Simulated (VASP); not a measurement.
# Cd2TeSe (P-4m2) in VASP: notebook

The runs below take Cd2TeSe through single point, with PBEsol, r2SCAN.

All numbers are computed with VASP 6.6.1; they aren't measurements. Logs are shortened: lines on timing, memory, paths and dates and some standing lists are left out, and cuts for length are marked.

**1. The cell of the first run**

Symmetry: P-4m2, No. 115, tetragonal system. Conventional cell: a = 4.362 Å, b = 4.362 Å, c = 6.513 Å, α = 90.00°, β = 90.00°, γ = 90.00°. Cd (site symmetry 2mm) is surrounded by 2 Se at 2.54 Å. Around Te (site symmetry -4m2) lie 4 Cd at 2.93 Å. Around Se (site symmetry -4m2) lie 4 Cd at 2.54 Å.

The cell comes from a database or a generator and needn't be the stable form of this composition.

**2. Single point, PBEsol (strained and moved within a subgroup)**

INCAR reads:

```
SYSTEM = Cd2TeSe
ALGO = Fast
EDIFF = 1E-7
ENCUT = 520
GGA = PS
ISIF = 2
ISMEAR = 0
LASPH = .TRUE.
LCHARG = .FALSE.
LREAL = .FALSE.
LWAVE = .FALSE.
NBANDS = 26
NELM = 100
PREC = Accurate
SIGMA = 0.05
```

KPOINTS reads:

```
k-points
0
G
  8 8 6
  0 0 0
```

POSCAR reads:

```
Cd2TeSe
1.0
    4.3622919994      0.0000000000      0.0000000000
    0.0000000000      4.3622919994      0.0000000000
    0.0000000000      0.0000000000      6.5126202732
Cd Te Se
2 1 1
Direct
    0.5000000000      0.0000000000      0.8012159629
    0.0000000000      0.5000000000      0.1987840371
    0.0000000000      0.0000000000      0.5000000000
    0.5000000000      0.5000000000      0.0000000000
```

Potentials or basis: VASP PAW PBE potentials, release 64 (Cd, Te, Se).

Started as:

```
> cat potpaw_PBE.64/Cd/POTCAR potpaw_PBE.64/Te/POTCAR potpaw_PBE.64/Se/POTCAR > POTCAR
> mpirun -np 1 vasp_std > vasp.out
```

OUTCAR:

```text
SYSTEM = Cd2TeSe
   EDIFF = 1E-7
   ENCUT = 520
   GGA = PS
   ISIF = 2
   ISMEAR = 0
   LASPH = .TRUE.
   LREAL = .FALSE.
   NELM = 100
   PREC = Accurate

 ion  position               nearest neighbor table
   1  0.500  0.000  0.801-   4 2.54   4 2.54   3 2.93   3 2.93
   2  0.000  0.500  0.199-   4 2.54   4 2.54   3 2.93   3 2.93
   3  0.000  0.000  0.500-   1 2.93   2 2.93   2 2.93   1 2.93
   4  0.500  0.500  0.000-   1 2.54   2 2.54   1 2.54   2 2.54

  LATTYP: Found a simple tetragonal cell.
 ALAT       =     4.3622919994
 C/A-ratio  =     1.4929354280

  Lattice vectors:

 A1 = (   4.3622919994,   0.0000000000,   0.0000000000)
 A2 = (   0.0000000000,   4.3622919994,   0.0000000000)
 A3 = (   0.0000000000,   0.0000000000,   6.5126202732)

Analysis of symmetry for initial positions (statically):
=====================================================================
 Subroutine PRICEL returns:
 Original cell was already a primitive cell.

 Routine SETGRP: Setting up the symmetry group for a
 simple tetragonal supercell.

 Subroutine GETGRP returns: Found  8 space group operations
 (whereof  8 operations were pure point group operations)
 out of a pool of 16 trial point group operations.

The static configuration has the point symmetry D_2d.

Analysis of symmetry for dynamics (positions and initial velocities):
=====================================================================
 Subroutine PRICEL returns:
 Original cell was already a primitive cell.

 Routine SETGRP: Setting up the symmetry group for a
 simple tetragonal supercell.

 Subroutine GETGRP returns: Found  8 space group operations
 (whereof  8 operations were pure point group operations)
 out of a pool of 16 trial point group operations.

The dynamic configuration has the point symmetry D_2d.

 Subroutine INISYM returns: Found  8 space group operations
 (whereof  8 operations are pure point group operations),
 and found     1 'primitive' translations

----------------------------------------------------------------------------------------

                                     Primitive cell

  volume of cell :     123.9325

  direct lattice vectors                    reciprocal lattice vectors
     4.362291999  0.000000000  0.000000000     0.229237291  0.000000000  0.000000000
     0.000000000  4.362291999  0.000000000     0.000000000  0.229237291  0.000000000
     0.000000000  0.000000000  6.512620273     0.000000000  0.000000000  0.153548028

  length of vectors
     4.362291999  4.362291999  6.512620273     0.229237291  0.229237291  0.153548028

  position of ions in fractional coordinates (direct lattice)
     0.500000000  0.000000000  0.801215963
     0.000000000  0.500000000  0.198784037
     0.000000000  0.000000000  0.500000000
     0.500000000  0.500000000  0.000000000

  ion indices of the primitive-cell ions
   primitive index   ion index
                 1           1
                 2           2
                 3           3
                 4           4

----------------------------------------------------------------------------------------

 KPOINTS: k-points

Automatic generation of k-mesh.
 Grid dimensions read from file:
 generate k-points for:    8    8    6

 Generating k-lattice:

  Cartesian coordinates                     Fractional coordinates (reciprocal lattice)
     0.028654661  0.000000000  0.000000000     0.125000000  0.000000000  0.000000000
     0.000000000  0.028654661  0.000000000     0.000000000  0.125000000  0.000000000
     0.000000000  0.000000000  0.025591338     0.000000000  0.000000000  0.166666667

  Length of vectors
     0.028654661  0.028654661  0.025591338

  Shift w.r.t. Gamma in fractional coordinates (k-lattice)
     0.000000000  0.000000000  0.000000000

 Subroutine IBZKPT returns following result:
 ===========================================

 Found     60 irreducible k-points:

 Following reciprocal coordinates:
            Coordinates               Weight
  0.000000  0.000000  0.000000      1.000000
  0.125000  0.000000  0.000000      4.000000
  0.250000  0.000000  0.000000      4.000000
  0.375000  0.000000  0.000000      4.000000
  0.500000  0.000000  0.000000      2.000000
  0.125000  0.125000  0.000000      4.000000
[... 16 lines left out ...]
  0.375000  0.125000  0.166667     16.000000
  0.500000  0.125000  0.166667      8.000000
 [... further k-points ...]
   k-points           NKPTS =     60   k-points in BZ     NKDIM =     60   number of bands    NBANDS=     26
   number of dos      NEDOS =    301   number of ions     NIONS =      4
   total plane-waves  NPLWV =  49152
   dimension x,y,z NGX =    32 NGY =   32 NGZ =   48
   dimension x,y,z NGXF=    64 NGYF=   64 NGZF=   96
   ions per type =               2   1   1
   NGX,Y,Z   is equivalent  to a cutoff of  12.20, 12.20, 12.25 a.u.
   NGXF,Y,Z  is equivalent  to a cutoff of  24.39, 24.39, 24.51 a.u.
 SYSTEM =  Cd2TeSe
[... 64 lines left out ...]
 Fermi energy:         2.0405648311

 k-point     1 :       0.0000    0.0000    0.0000
  band No.  band energies     occupation
      1     -11.7704      2.00000
      2      -8.5658      2.00000
      3      -6.7784      2.00000
      4      -6.7554      2.00000
      5      -6.7554      2.00000
      6      -6.4087      2.00000
[... 18 lines left out ...]
     25       9.6526      0.00000
     26      10.1451      0.00000

 k-point     2 :       0.1250    0.0000    0.0000
  band No.  band energies     occupation
      1     -11.7476      2.00000
      2      -8.5414      2.00000
      3      -6.7610      2.00000
      4      -6.7555      2.00000
      5      -6.7258      2.00000
      6      -6.4128      2.00000
[... 18 lines left out ...]
     25       9.6559      0.00000
     26       9.9132      0.00000

 k-point     3 :       0.2500    0.0000    0.0000
  band No.  band energies     occupation
      1     -11.6918      2.00000
      2      -8.4813      2.00000
      3      -6.7566      2.00000
      4      -6.7003      2.00000
      5      -6.6549      2.00000
      6      -6.4260      2.00000
[... 18 lines left out ...]
     25       9.2430      0.00000
     26       9.3495      0.00000

 k-point     4 :       0.3750    0.0000    0.0000
  band No.  band energies     occupation
      1     -11.6352      2.00000
      2      -8.4190      2.00000
      3      -6.7589      2.00000
      4      -6.6418      2.00000
      5      -6.5645      2.00000
      6      -6.4081      2.00000
[... 18 lines left out ...]
     25       8.6733      0.00000
     26       8.8363      0.00000

 k-point     5 :       0.5000    0.0000    0.0000
  band No.  band energies     occupation
      1     -11.6114      2.00000
      2      -8.3927      2.00000
      3      -6.7602      2.00000
      4      -6.6208      2.00000
      5      -6.5383      2.00000
      6      -6.4120      2.00000
[... 18 lines left out ...]
     25       8.0324      0.00000
     26       8.6449      0.00000

 k-point     6 :       0.1250    0.1250    0.0000
  band No.  band energies     occupation
      1     -11.7251      2.00000
      2      -8.5172      2.00000
      3      -6.7532      2.00000
      4      -6.7322      2.00000
      5      -6.7121      2.00000
      6      -6.4093      2.00000
[... 427 lines left out ...]
 k-point    21 :       0.1250    0.1250    0.1667
  band No.  band energies     occupation
      1     -11.7228      2.00000
      2      -8.5151      2.00000
      3      -6.7500      2.00000
      4      -6.7326      2.00000
      5      -6.6983      2.00000
      6      -6.4094      2.00000
[... 18 lines left out ...]
     25       8.2814      0.00000
     26       9.7595      0.00000

 k-point    22 :       0.2500    0.1250    0.1667
  band No.  band energies     occupation
      1     -11.6687      2.00000
      2      -8.4562      2.00000
      3      -6.7412      2.00000
      4      -6.6843      2.00000
      5      -6.6402      2.00000
      6      -6.4221      2.00000
[... 18 lines left out ...]
     25       8.0658      0.00000
     26       9.3367      0.00000

 k-point    23 :       0.3750    0.1250    0.1667
  band No.  band energies     occupation
      1     -11.6137      2.00000
      2      -8.3964      2.00000
      3      -6.7456      2.00000
      4      -6.6182      2.00000
      5      -6.5802      2.00000
      6      -6.4264      2.00000
[... 18 lines left out ...]
     25       8.2926      0.00000
     26       9.2832      0.00000

 k-point    24 :       0.5000    0.1250    0.1667
  band No.  band energies     occupation
      1     -11.5907      2.00000
      2      -8.3714      2.00000
      3      -6.7481      2.00000
      4      -6.5957      2.00000
      5      -6.5556      2.00000
      6      -6.4283      2.00000
[... 18 lines left out ...]
     25       8.3998      0.00000
     26       8.9077      0.00000

 [... further k-points ...]

------------------------ aborting loop because EDIFF is reached ----------------------------------------

  FORCE on cell =-STRESS in cart. coord.  units (eV):
  Direction    XX          YY          ZZ          XY          YZ          ZX
  --------------------------------------------------------------------------------------
  -------------------------------------------------------------------------------------
  Total        1.6163252      1.6163252     -0.9089868      0.0000000      0.0000000      0.0000000
  in kB       20.8955647     20.8955647    -11.7512200      0.0000000      0.0000000      0.0000000
  external PRESSURE =      10.0133032 kB  Pullay stress =       0.0000000 kB

 VOLUME and BASIS-vectors are now :
 -----------------------------------------------------------------------------
  energy-cutoff  :      520.00
  volume of cell :      123.93
      direct lattice vectors                 reciprocal lattice vectors
     4.362291999  0.000000000  0.000000000     0.229237291  0.000000000  0.000000000
     0.000000000  4.362291999  0.000000000     0.000000000  0.229237291  0.000000000
     0.000000000  0.000000000  6.512620273     0.000000000  0.000000000  0.153548028

 POSITION                                       TOTAL-FORCE (eV/Angst)
 -----------------------------------------------------------------------------------
      2.18115      0.00000      5.21802         0.000000      0.000000     -1.680533
      0.00000      2.18115      1.29460        -0.000000      0.000000      1.680533
      0.00000      0.00000      3.25631        -0.000000     -0.000000      0.000000
      2.18115      2.18115      0.00000        -0.000000     -0.000000      0.000000
 -----------------------------------------------------------------------------------
    total drift:                                0.000000      0.000000     -0.000000

  FREE ENERGIE OF THE ION-ELECTRON SYSTEM (eV)
  ---------------------------------------------------
  free  energy   TOTEN  =       -11.2113378856 eV

  energy  without entropy=      -11.2110518935  energy(sigma->0) =      -11.21119489
```

It took 75 s on 1 thread of Intel Xeon 6975P-C (Granite Rapids), shared host; peak memory 0.35 GiB.

What came out:

```
Free energy            : -11.2113 eV
Pressure               : 1.0 GPa
Largest force          : 1.681 eV/Å
Band gap on the k mesh : none (metal or under the smearing width)
```

Forces in eV/Å, atoms in the order of the input:
```
Cd   0.000  0.000 -1.681
Cd   0.000  0.000  1.681
Te   0.000  0.000  0.000
Se   0.000  0.000  0.000
```

Stress tensor (GPa, compression positive):
```
 2.09  0.00  0.00
 0.00  2.09  0.00
 0.00  0.00 -1.18
```

Levels at points of the mesh, in eV from the Fermi level:
```
           k point  band 16  band 17  band 18  band 19  band 20  band 21
(0.00, 0.00, 0.00)    -0.54    -0.29    -0.03    -0.03     2.60     2.71
(0.50, 0.00, 0.00)    -2.49    -2.08    -0.19     2.25     3.41     4.44
(0.50, 0.50, 0.00)    -2.14    -2.14    -1.70     1.29     2.47     2.47
(0.00, 0.00, 0.50)    -2.42    -0.47    -0.47     1.85     2.45     3.70
(0.50, 0.00, 0.50)    -1.34    -1.24    -0.14     1.05     1.85     4.69
(0.50, 0.50, 0.50)    -2.48    -2.48    -2.36     3.75     3.75     3.76
```

Caveat: the PAW data sets were made with another functional, which shifts forces and pressure a little.

**3. Single point, r2SCAN (functional r2SCAN, strained and moved within the space group)**

POSCAR reads:

```
Cd2TeSe
1.0
    4.6790816147      0.0000000000      0.0000000000
    0.0000000000      4.6790816147      0.0000000000
    0.0000000000      0.0000000000      6.0090361793
Cd Te Se
2 1 1
Direct
    0.5000000000      0.0000000000      0.7743911126
    0.0000000000      0.5000000000      0.2256088874
    0.0000000000      0.0000000000      0.5000000000
    0.5000000000      0.5000000000      0.0000000000
```

INCAR.step1 reads:

```
ALGO     = Normal         # electronic algorithm
EDIFF    = 1E-4           # SCF threshold, eV
ENCUT    = 520            # plane-wave cutoff, eV
GGA      = PE             # functional
ISMEAR   = 0              # smearing method
LASPH    = T              # aspherical terms in the spheres
LCHARG   = F              # write CHGCAR
LREAL    = F              # projectors in reciprocal space
LWAVE    = T              # write WAVECAR
NBANDS   = 26             # bands
NELM     = 100            # most SCF steps
PREC     = Accurate       # precision mode
SIGMA    = 0.05           # smearing width, eV
```

INCAR.step2 reads:

```
ALGO     = Normal         # electronic algorithm
EDIFF    = 1E-6           # SCF threshold, eV
ENCUT    = 520            # plane-wave cutoff, eV
ISIF     = 2              # what is computed and relaxed
ISMEAR   = 0              # smearing method
ISTART   = 1            
LASPH    = T              # aspherical terms in the spheres
LCHARG   = F              # write CHGCAR
LMIXTAU  = T            
LREAL    = F              # projectors in reciprocal space
LWAVE    = F              # write WAVECAR
METAGGA  = R2SCAN         # meta-GGA
NBANDS   = 26             # bands
NELM     = 100            # most SCF steps
PREC     = Accurate       # precision mode
SIGMA    = 0.05           # smearing width, eV
```

KPOINTS reads:

```
k-points
0
Gamma
  8 8 6
```

Potentials or basis: VASP PAW PBE potentials, release 64 (Cd, Te, Se).

Started as:

```
> cat potpaw_PBE.64/Cd/POTCAR potpaw_PBE.64/Te/POTCAR potpaw_PBE.64/Se/POTCAR > POTCAR
> cp INCAR.step1 INCAR
> mpirun -np 1 vasp_std > vasp.out
> cp INCAR.step2 INCAR
> mpirun -np 1 vasp_std > vasp.out
```

Wall time 4.5 min (1 thread of Intel Xeon 6975P-C (Granite Rapids), shared host); peak memory 0.4 GiB.

It converged, with:

```yaml
Free_energy: -82.4474 eV
Pressure: -1.3 GPa
Largest_force: 0.204 eV/Å
Band_gap_on_the_k_mesh: 0.73 eV, direct
```

Forces on the atoms (eV/Å):
```
Cd   0.000  0.000 -0.204
Cd   0.000  0.000  0.204
Te   0.000  0.000  0.000
Se   0.000  0.000  0.000
```

Stress tensor (GPa, compression positive):
```
-1.72  0.00  0.00
 0.00 -1.72  0.00
 0.00  0.00 -0.45
```

Levels at points of the mesh, in eV from the valence-band top:
```csv
k point,band 15,band 16,band 17,band 18,band 19,band 20,band 21,band 22
"(0.00, 0.00, 0.00)",-2.15,-0.15,-0.15,0.00,0.73,2.83,3.10,5.64
"(0.50, 0.00, 0.00)",-1.83,-1.82,-1.46,-0.66,3.11,3.74,5.01,5.81
"(0.50, 0.50, 0.00)",-1.92,-1.58,-1.58,-1.52,3.04,3.41,3.63,3.63
"(0.00, 0.00, 0.50)",-1.66,-1.66,-0.84,-0.84,2.98,3.28,3.67,4.22
"(0.50, 0.00, 0.50)",-1.43,-0.65,-0.61,-0.59,1.81,2.69,5.57,6.04
"(0.50, 0.50, 0.50)",-2.20,-2.15,-2.15,-2.08,4.85,4.85,5.25,5.61
```

Caveat: the PAW data sets were made with another functional, which shifts forces and pressure a little; spin-orbit coupling is left out, which moves the levels of the heavy elements.

**4. Single point, r2SCAN (functional r2SCAN, strained and moved within the space group)**

POSCAR reads:

```
Cd2TeSe
1.0
    4.3684117988      0.0000000000      0.0000000000
    0.0000000000      4.3684117988      0.0000000000
    0.0000000000      0.0000000000      6.1416382221
Cd Te Se
2 1 1
Direct
    0.5000000000      0.0000000000      0.7676849000
    0.0000000000      0.5000000000      0.2323151000
    0.0000000000      0.0000000000      0.5000000000
    0.5000000000      0.5000000000      0.0000000000
```

INCAR.step1 reads:

```
PREC     = Accurate       # precision mode
ENCUT    = 520            # plane-wave cutoff, eV
ISMEAR   = 0              # smearing method
SIGMA    = 0.05           # smearing width, eV
LREAL    = False          # projectors in reciprocal space
LASPH    = True           # aspherical terms in the spheres
NELM     = 100            # most SCF steps
NBANDS   = 26             # bands
GGA      = PE             # functional
ALGO     = Normal         # electronic algorithm
EDIFF    = 1E-4           # SCF threshold, eV
LWAVE    = True           # write WAVECAR
LCHARG   = False          # write CHGCAR
```

INCAR.step2 reads:

```
PREC     = Accurate       # precision mode
ENCUT    = 520            # plane-wave cutoff, eV
EDIFF    = 1E-6           # SCF threshold, eV
ISMEAR   = 0              # smearing method
SIGMA    = 0.05           # smearing width, eV
LREAL    = False          # projectors in reciprocal space
LASPH    = True           # aspherical terms in the spheres
NELM     = 100            # most SCF steps
ALGO     = Normal         # electronic algorithm
ISIF     = 2              # what is computed and relaxed
LWAVE    = False          # write WAVECAR
LCHARG   = False          # write CHGCAR
METAGGA  = R2SCAN         # meta-GGA
LMIXTAU  = True         
NBANDS   = 26             # bands
ISTART   = 1
```

KPOINTS reads:

```
Automatic mesh
0
Gamma
  8 8 6
```

Started as:

```
> cat potpaw_PBE.64/Cd/POTCAR potpaw_PBE.64/Te/POTCAR potpaw_PBE.64/Se/POTCAR > POTCAR
> cp INCAR.step1 INCAR
> mpirun -np 1 vasp_std > vasp.out
> cp INCAR.step2 INCAR
> mpirun -np 1 vasp_std > vasp.out
```

It took 3.1 min on 1 thread of Intel Xeon 6975P-C (Granite Rapids), shared host; peak memory 0.36 GiB.

The run converged. Its results:

| Property | Result |
| --- | --- |
| Free energy | -82.3433 eV |
| Pressure | 5.0 GPa |
| Largest force | 0.042 eV/Å |
| Band gap on the k mesh | 1.11 eV, direct |

Forces in eV/Å, atoms in the order of the input:
```
Cd   0.000  0.000  0.042
Cd   0.000  0.000 -0.042
Te   0.000  0.000  0.000
Se   0.000  0.000  0.000
```

Levels at points of the mesh, in eV from the valence-band top:
```csv
k point,band 16,band 17,band 18,band 19,band 20,band 21
"(0.00, 0.00, 0.00)",-0.08,0.00,0.00,1.11,3.13,3.43
"(0.50, 0.00, 0.00)",-2.38,-1.40,-0.53,3.61,4.30,5.32
"(0.50, 0.50, 0.00)",-2.15,-2.15,-1.93,2.88,3.03,3.47
"(0.00, 0.00, 0.50)",-1.69,-0.86,-0.86,3.43,3.65,3.93
"(0.50, 0.00, 0.50)",-0.98,-0.87,-0.49,2.07,3.00,5.98
"(0.50, 0.50, 0.50)",-2.62,-2.62,-2.47,4.88,5.11,5.11
```

Caveat: the PAW data sets were made with another functional, which shifts forces and pressure a little; spin-orbit coupling is left out, which moves the levels of the heavy elements.
